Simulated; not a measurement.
Crystal: CuO (Tenorite).

```
CELL_PARAMETERS angstrom
2.34185 -1.71130 0.00000
2.34185 1.71130 0.00000
-0.85003 0.00000 5.05787
ATOMIC_POSITIONS crystal
Cu 0.50000 0.00000 0.50000
Cu 0.00000 0.50000 0.00000
O 0.41840 0.58160 0.75000
O 0.58160 0.41840 0.25000
```

Base run:

```yaml
Program: an electronic-structure code
Functional: PBE
Potentials_or_basis: all-electron LAPW, scalar-relativistic
Cutoff: 406 eV
Density_cutoff: 1625 eV
Basis_error_allowed: 0.002 eV/atom
k_mesh: 10 × 10 × 5
Occupations: fermi-dirac, width 0.05 eV
Spin: no spin polarisation
```

Its results: pressure 5.7 GPa; largest force 0.259 eV/Å.

**Question.** After a change of settings the same cell gave: pressure -1.4 GPa; largest force 0.282 eV/Å. Which change was it?
A. functional from PBE to PBEsol; potentials or basis from all-electron LAPW, scalar-relativistic to all-electron PAW datasets made for the crystal
B. functional from PBE to r2SCAN
C. functional from PBE to PBEsol; potentials or basis from all-electron LAPW, scalar-relativistic to all-electron LAPW, non-relativistic
D. functional from PBE to PBEsol

**Answer.** B.

Caveats: the run has no spin polarisation.

Not every run made on this cell is shown here.

Cost: 8 timed runs behind this (inputs of 4 atoms) needed 24 to 46 s of wall time each (median 42 s), on 2 threads of AMD EPYC 7R13 (Zen 3) or Arm Neoverse V2. Of these: PBE band structure, 39 s; r2SCAN band structure, 46 s. The times give a sense of scale, and aren't a controlled comparison. The hosts were shared with other jobs. The program was a development build.
